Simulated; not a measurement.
Runs of the program on TiAs. The structure is hexagonal, space group P6_3/mmc (No. 194). The conventional cell has a = 3.680 Å, b = 3.680 Å, c = 6.024 Å, α = 90.00°, β = 90.00°, γ = 120.00°. As (site symmetry -6m2) is surrounded by 6 Ti at 2.60 Å. Ti (site symmetry -3m) has 6 As at 2.60 Å as nearest neighbours. The cell is a database's computed one.

```csv
task,level,U,k mesh,cutoff (eV),points for each segment of the path,hubbard projectors,double counting,share of exact exchange,mesh quality,gap on the mesh (eV),pressure (GPa)
band structure,PBEsol+U,Ti d U = 6 eV,8 × 8 × 5,420,14,ortho-atomic (the default),fll (the default),-,not flagged,none,(c)
single point,r2SCAN0 form with a typed share of exact exchange,-,5 × 5 × 3,500,-,-,-,0.5,coarse,none,-4.3
band structure,PBEsol,-,8 × 8 × 5,420,14,-,-,-,not flagged,none,(a)
band structure,PBEsol+U,Ti d U = 4 eV,8 × 8 × 5,420,14,ortho-atomic (the default),fll (the default),-,not flagged,none,1.5
single point,r2SCAN0 form with a typed share of exact exchange,-,5 × 5 × 3,500,-,-,-,0.35,coarse,none,(b)
band structure,PBEsol+U,Ti d U = 8 eV,8 × 8 × 5,420,14,ortho-atomic (the default),fll (the default),-,not flagged,none,11.2
single point,r2SCAN0,-,5 × 5 × 3,500,-,-,-,0.25,coarse,none,-3.0
single point,r2SCAN0 form with a typed share of exact exchange,-,5 × 5 × 3,500,-,-,-,0.1,coarse,none,-1.5
```

Alike in all rows: potentials or basis built-in PAW; no spin polarisation; cell as given; smearing fermi-dirac 0.05 eV.

Task: Fill in the values left out.

Result: (a) -3.5; (b) -3.9; (c) 6.2.

Caveats: some runs use coarse meshes; the PAW data sets come from PBE, with cores solved anew for the run's functional, which leaves a small shift of forces and pressure; the thresholds are loose for stress (some runs); U without spin polarisation on a metal has little footing (some runs); the U is typed as a test and isn't derived for this compound (some runs).

A k mesh can miss the band edges, and the runs leave out spin-orbit coupling on As.

A gap of «none» marks a metal or a gap under the smearing width.

Run times: 8 timed runs behind this (inputs of 4 atoms) took 9.3 s to 2.2 min of wall time each (median 28 s), on 2 threads of Arm Neoverse V1. For example: PBEsol+U band structure (3 runs), 9.3 to 12 s each; PBEsol band structure, 9.9 s; r2SCAN0 single point, 69 s. Launch command: `dft run input.yaml --threads 2 --pin off --max-ram 5632MiB --backend cpu --events-out ev --progress --plain --runs-dir out`. The times give a sense of scale, and aren't a controlled comparison. The hosts were shared with other jobs. The program was a development build.
